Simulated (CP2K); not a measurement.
# MnO2 (P-3m1) in CP2K: single point with PBEsol

Aim: the single point of MnO2 with PBEsol.

Program: CP2K 2026.2. These are calculated values, not measurements. Logs are shortened: lines on timing, memory, paths and dates and some standing lists are left out, and cuts for length are marked.

**1. The crystal as given**

The structure is trigonal, space group P-3m1 (No. 164). Conventional cell: a = 2.857 Å, b = 2.857 Å, c = 4.601 Å, α = 90.00°, β = 90.00°, γ = 120.00°. Mn (site symmetry -3m) has 6 O at 1.90 Å as nearest neighbours. O (site symmetry 3m) has 3 Mn at 1.90 Å as nearest neighbours.

Measurements of this composition are mostly on another form, of space group No. 136.

**2. Single point, PBEsol, collinear spin, ferromagnetic start**

Input file mno2_scf.inp:

```
&GLOBAL
  PROJECT mno2_scf
  RUN_TYPE ENERGY_FORCE
  PRINT_LEVEL LOW
&END GLOBAL
&FORCE_EVAL
  METHOD QS
  STRESS_TENSOR ANALYTICAL
  &DFT
    BASIS_SET_FILE_NAME BASIS_MOLOPT_UCL
    BASIS_SET_FILE_NAME BASIS_MOLOPT_UZH
    POTENTIAL_FILE_NAME GTH_POTENTIALS
    UKS T
    MULTIPLICITY 8
    &MGRID
      CUTOFF 600
      REL_CUTOFF 60
      NGRIDS 5
    &END MGRID
    &QS
      METHOD GPW
      EPS_DEFAULT 1.0E-10
    &END QS
    &KPOINTS
      SCHEME MONKHORST-PACK 11 11 6
      GAMMA_CENTERED T
      SYMMETRY T
      SYMMETRY_BACKEND SPGLIB
    &END KPOINTS
    &SCF
      SCF_GUESS ATOMIC
      EPS_SCF 1.0E-6
      MAX_SCF 150
      ADDED_MOS 15 22
      CHOLESKY OFF
      EPS_EIGVAL 1.0E-7
      &DIAGONALIZATION ON
        ALGORITHM STANDARD
      &END DIAGONALIZATION
      &MIXING ON
        METHOD PULAY_MIXING
        ALPHA 0.4
        BETA 1.5
        NBUFFER 6
      &END MIXING
      &SMEAR ON
        METHOD FERMI_DIRAC
        ELECTRONIC_TEMPERATURE 580.23
      &END SMEAR
    &END SCF
    &XC
      &XC_FUNCTIONAL
        &PBE
          PARAMETRIZATION PBESOL
        &END PBE
      &END XC_FUNCTIONAL
    &END XC
    &PRINT
      &KPOINTS ON
      &END KPOINTS
      &MULLIKEN ON
      &END MULLIKEN
      &MO ON
        ENERGIES T
        OCCUPATION_NUMBERS T
        &EACH
          QS_SCF 0
        &END EACH
        ADD_LAST NUMERIC
      &END MO
      &LOWDIN ON
      &END LOWDIN
      &HIRSHFELD ON
        SHAPE_FUNCTION DENSITY
      &END HIRSHFELD
    &END PRINT
  &END DFT
  &SUBSYS
    &CELL
      A 2.8565781804 0.0000000000 0.0000000000
      B -1.4282890902 2.4738692722 0.0000000000
      C 0.0000000000 0.0000000000 4.6013740589
      PERIODIC XYZ
    &END CELL
    &COORD
      SCALED
      Mn  0.0000000000 0.0000000000 0.5000000000
      O   0.3333333333 0.6666666667 0.7062925700
      O   0.6666666667 0.3333333333 0.2937074300
    &END COORD
    &KIND Mn
      BASIS_SET TZVP-MOLOPT-SR-GTH-q15
      POTENTIAL GTH-PBE-q15
      MAGNETIZATION 5.5
    &END KIND
    &KIND O
      BASIS_SET TZVP-MOLOPT-PBE-GTH-q6
      POTENTIAL GTH-PBE-q6
      POTENTIAL_FILE_NAME POTENTIAL_UZH
    &END KIND
    &PRINT
      &ATOMIC_COORDINATES ON
      &END ATOMIC_COORDINATES
      &CELL ON
      &END CELL
    &END PRINT
  &END SUBSYS
  &PRINT
    &FORCES ON
    &END FORCES
    &STRESS_TENSOR ON
    &END STRESS_TENSOR
  &END PRINT
&END FORCE_EVAL
```

Potentials or basis: GTH_POTENTIALS Mn GTH-PBE-q15; POTENTIAL_UZH O GTH-PBE-q6; TZVP-MOLOPT-SR-GTH, TZVP-MOLOPT-PBE-GTH basis.

Launch:

```
> OMP_NUM_THREADS=1 cp2k.psmp -i mno2_scf.inp -o mno2_scf.out
```

mno2_scf.out:

```text

 CP2K| version string:                                       CP2K version 2026.2
 CP2K| Input file name                                              mno2_scf.inp

 GLOBAL| Force Environment number                                              1
 GLOBAL| Basis set file name                                    BASIS_MOLOPT_UCL
 GLOBAL| Potential file name                                      GTH_POTENTIALS
 GLOBAL| MM Potential file name                                     MM_POTENTIAL
 GLOBAL| Coordinate file name                                      __STD_INPUT__
 GLOBAL| Method name                                                        CP2K
 GLOBAL| Project name                                                   mno2_scf
 GLOBAL| Run type                                                   ENERGY_FORCE
 GLOBAL| FFT library                                                       FFTW3
[... 8 lines left out ...]
 GLOBAL| CPU model name                                                  UNKNOWN

 CELL| Volume [angstrom^3]:                                            32.516995
 CELL| Vector a [angstrom]:       2.857     0.000     0.000   |a| =     2.856578
 CELL| Vector b [angstrom]:      -1.428     2.474     0.000   |b| =     2.856578
 CELL| Vector c [angstrom]:       0.000     0.000     4.601   |c| =     4.601374
 CELL| Angle (b,c), alpha [degree]:                                    90.000000
 CELL| Angle (a,c), beta  [degree]:                                    90.000000
 CELL| Angle (a,b), gamma [degree]:                                   120.000000
 CELL| Numerically orthorhombic:                                              NO
 CELL| Periodicity                                                           XYZ

 CELL_REF| Volume [angstrom^3]:                                        32.516995
 CELL_REF| Vector a [angstrom     2.857     0.000     0.000   |a| =     2.856578
 CELL_REF| Vector b [angstrom    -1.428     2.474     0.000   |b| =     2.856578
 CELL_REF| Vector c [angstrom     0.000     0.000     4.601   |c| =     4.601374
 CELL_REF| Angle (b,c), alpha [degree]:                                90.000000
 CELL_REF| Angle (a,c), beta  [degree]:                                90.000000
 CELL_REF| Angle (a,b), gamma [degree]:                               120.000000
 CELL_REF| Numerically orthorhombic:                                          NO
 CELL_REF| Periodicity                                                       XYZ
[... 9 lines left out ...]
 TOTAL NUMBERS AND MAXIMUM NUMBERS

  Total number of            - Atomic kinds:                                   2
                             - Atoms:                                          3
                             - Shell sets:                                     3
                             - Shells:                                        25
                             - Primitive Cartesian functions:                 16
                             - Cartesian basis functions:                     77
                             - Spherical basis functions:                     69

  Maximum angular momentum of- Orbital basis functions:                        3
                             - Local part of the GTH pseudopotential:          2
                             - Non-local part of the GTH pseudopotential:      3

 MODULE QUICKSTEP: ATOMIC COORDINATES IN ANGSTROM

   Atom Kind Element         X             Y             Z       Z(eff)     Mass
      1    1 Mn   25      0.000000      0.000000      2.300687  15.0000  54.9380
      2    2 O     8     -0.000000      1.649246      3.249916   6.0000  15.9994
      3    2 O     8      1.428289      0.824623      1.351458   6.0000  15.9994

 SCF PARAMETERS         Density guess:                                    ATOMIC
                        --------------------------------------------------------
                        max_scf:                                             150
                        max_scf_history:                                       0
                        max_diis:                                              4
[... 5 lines left out ...]
                        --------------------------------------------------------
                        level_shift [a.u.]:                             0.000000
                        added MOs                                        15   22
                        --------------------------------------------------------
                        Mixing method:                              PULAY_MIXING
                                                charge density mixing in g-space
                        --------------------------------------------------------
                        Smear method:                                FERMI_DIRAC
                        Electronic temperature [K]:                        580.2
                        Electronic temperature [a.u.]:                  1.84E-03
[... 71 lines left out ...]
 Number of occupied orbitals:                                                 10
 Number of molecular orbitals:                                                32

 Number of orbital functions:                                                 69
 Number of independent orbital functions:                                     69

 SCF WAVEFUNCTION OPTIMIZATION

  Step     Update method      Time    Convergence         Total energy    Change
  ------------------------------------------------------------------------------
     1 NoMix/Diag. 0.40E+00    5.2     1.20035821      -136.4121361363 -1.36E+02
     2 Pulay/Diag. 0.40E+00    5.0     1.92801667      -138.5184712306 -2.11E+00
     3 Pulay/Diag. 0.40E+00    4.9     1.48178371      -136.0139127075  2.50E+00
     4 Pulay/Diag. 0.40E+00    4.9     0.15877155      -134.3934349318  1.62E+00
     5 Pulay/Diag. 0.40E+00    4.9     0.22843603      -135.4966545614 -1.10E+00
     6 Pulay/Diag. 0.40E+00    4.9     0.10182496      -135.6231588937 -1.27E-01
     7 Pulay/Diag. 0.40E+00    4.9     0.30539994      -135.8636949284 -2.41E-01
     8 Pulay/Diag. 0.40E+00    4.9     0.37441884      -135.8847477469 -2.11E-02
     9 Pulay/Diag. 0.40E+00    4.9     0.87048721      -136.4731024461 -5.88E-01
    10 Pulay/Diag. 0.40E+00    4.9     1.63821292      -137.4124688188 -9.39E-01
    11 Pulay/Diag. 0.40E+00    4.9     0.13993482      -138.4684749818 -1.06E+00
[... 49 lines left out ...]
    61 Pulay/Diag. 0.40E+00    5.1     0.00025112      -135.9867033029 -2.39E-04
    62 Pulay/Diag. 0.40E+00    5.1     0.00014289      -135.9868804883 -1.77E-04
    63 Pulay/Diag. 0.40E+00    5.1     0.00001494      -135.9870627849 -1.82E-04
    64 Pulay/Diag. 0.40E+00    5.1     0.00000493      -135.9869690433  9.37E-05
    65 Pulay/Diag. 0.40E+00    5.1     0.00001291      -135.9869422833  2.68E-05
    66 Pulay/Diag. 0.40E+00    5.0     0.00001031      -135.9868465335  9.57E-05
    67 Pulay/Diag. 0.40E+00    5.0     0.00000517      -135.9868132075  3.33E-05
    68 Pulay/Diag. 0.40E+00    5.1     0.00000658      -135.9867637061  4.95E-05
    69 Pulay/Diag. 0.40E+00    5.1     0.00000386      -135.9866984131  6.53E-05
    70 Pulay/Diag. 0.40E+00    5.1     0.00000080      -135.9867195891 -2.12E-05

  *** SCF run converged in    70 steps ***

  Electronic density on regular grids:        -26.9999999906        0.0000000094
  Core density on regular grids:               26.9999999993       -0.0000000007
  Total charge density on r-space grids:        0.0000000087
  Total charge density g-space grids:           0.0000000087

  Overlap energy of the core charge distribution:               0.00000000000004
  Self energy of the core charge distribution:               -256.97738481094746
  Core Hamiltonian energy:                                     71.15791003200528
  Hartree energy:                                              68.14922707022420
  Exchange-correlation energy:                                -18.31647181535322
  Electronic entropic energy:                                  -0.00000006506027
  Fermi energy:                                                 0.22894267484658

  Total energy:                                              -135.98671958913141
  Total energy (extrapolated to T->0):                       -135.98671955660129

 MO| ALPHA EIGENVALUES AND OCCUPATION NUMBERS FOR K POINT 1
 MO|
 MO|  Index      Eigenvalue [a.u.]        Eigenvalue [eV]             Occupation
 MO|      1              -2.886215             -78.537900               1.000000
 MO|      2              -1.636093             -44.520358               1.000000
 MO|      3              -1.631819             -44.404046               1.000000
 MO|      4              -1.628970             -44.326535               1.000000
 MO|      5              -0.451415             -12.283636               1.000000
 MO|      6              -0.443234             -12.061021               1.000000
[... 524 lines left out ...]
 MO|     31               1.630784              44.375890               0.000000
 MO|     32               1.669628              45.432883               0.000000
 MO| Sum:                                                              12.000000
 MO| E(Fermi):            0.228943 a.u.          6.229847 eV
 MO| Band gap:            0.015021 a.u.          0.408729 eV

 [... the levels of further k-points ...]

  Integrated spin density:                                          2.9999968955
  Integrated absolute spin density:                                 3.0675876844

 !-----------------------------------------------------------------------------!
                     Mulliken Population Analysis

 #  Atom  Element  Kind  Atomic population (alpha,beta) Net charge  Spin moment
       1     Mn       1         8.587274     5.577581     0.835145     3.009693
       2     O        2         3.206362     3.211210    -0.417572    -0.004848
       3     O        2         3.206362     3.211211    -0.417573    -0.004848
 # Total charge and spin       14.999998    12.000002    -0.000000     2.999997

 !-----------------------------------------------------------------------------!

 !-----------------------------------------------------------------------------!
                           Hirshfeld Charges

  #Atom  Element  Kind  Ref Charge     Population       Spin moment  Net charge
      1       Mn     1      15.000    8.721   5.912            2.809      0.367
      2       O      2       6.000    3.139   3.044            0.096     -0.183
      3       O      2       6.000    3.139   3.044            0.096     -0.183

  Total Charge                                                           -0.000
 !-----------------------------------------------------------------------------!

 LOWDIN POPULATION ANALYSIS

 #  Atom  Element  Kind  Atomic population (alpha,beta) Net charge  Spin moment
       1     Mn       1         9.387169     6.489873    -0.877042     2.897297
       2     O        2         2.806415     2.755064     0.438521     0.051350
       3     O        2         2.806414     2.755065     0.438521     0.051350
 # Total charge and spin       14.999998    12.000002    -0.000000     2.999997

 ENERGY| Total FORCE_EVAL ( QS ) energy [hartree]           -135.986718965049164

 FORCES| Atomic forces [hartree/bohr]
 FORCES|   Atom     x               y               z               |f|
 FORCES|      1  9.61102084E-14 -7.81757921E-14 -3.21053864E-08   3.21053864E-08
 FORCES|      2  1.50085723E-08 -6.47513123E-09  1.13063934E-03   1.13063934E-03
 FORCES|      3 -1.50085813E-08  6.47515966E-09 -1.13060747E-03   1.13060747E-03
 FORCES| Sum     8.70749346E-14 -4.97429455E-14 -2.31274424E-10
 FORCES| Total atomic force                                       2.31274446E-10

 STRESS| Analytical stress tensor [bar]
 STRESS|                        x                   y                   z
 STRESS|      x       -1.22758713060E+04  -2.63583589979E+00   1.63527724897E-01
 STRESS|      y       -2.63583589979E+00  -1.22788434275E+04  -8.94812340822E-02
 STRESS|      z        1.63527724897E-01  -8.94812340822E-02   1.98869645297E+03
 STRESS| 1/3 Trace                                            -7.52200609349E+03
 STRESS| Determinant                                           2.99763166788E+11

 STRESS| Eigenvectors and eigenvalues of the analytical stress tensor [bar]
 STRESS|                        1                   2                   3
 STRESS| Eigenvalues  -1.22803832562E+04  -1.22743314796E+04   1.98869645541E+03
 STRESS|      x           0.504422771482      0.863456812747      0.000011465070
 STRESS|      y           0.863456812823     -0.504422771443     -0.000006273783
 STRESS|      z          -0.000000366101     -0.000013064232      0.999999999915
```

Wall time 5.9 min (1 thread of Arm Neoverse V2, shared host); peak memory 0.41 GiB.

What came out:

| Item | Value |
| --- | --- |
| Free energy | -3700.3868 eV |
| Pressure | -0.8 GPa |
| Largest force | 0.058 eV/Å |
| Net moment | 3.00 μB per cell |
| Absolute moment | 3.07 μB per cell |
| Site moments | Mn +3.01; O -0.00 μB |
| Mulliken charges | Mn +0.84; O -0.42 e |
| Hirshfeld charges | Mn +0.37; O -0.18 e |

Forces in eV/Å, atoms in the order of the input:
```
Mn   0.000  0.000  0.000
O    0.000  0.000  0.058
O    0.000  0.000 -0.058
```

Caveat: Mulliken charges move with the basis; the potentials were made for another functional, which shifts forces and pressure; the basis of atomic orbitals isn't converged, which shifts pressures, moduli and gaps; a cell with one magnetic atom can't hold antiferromagnetic order, which such compounds often take.
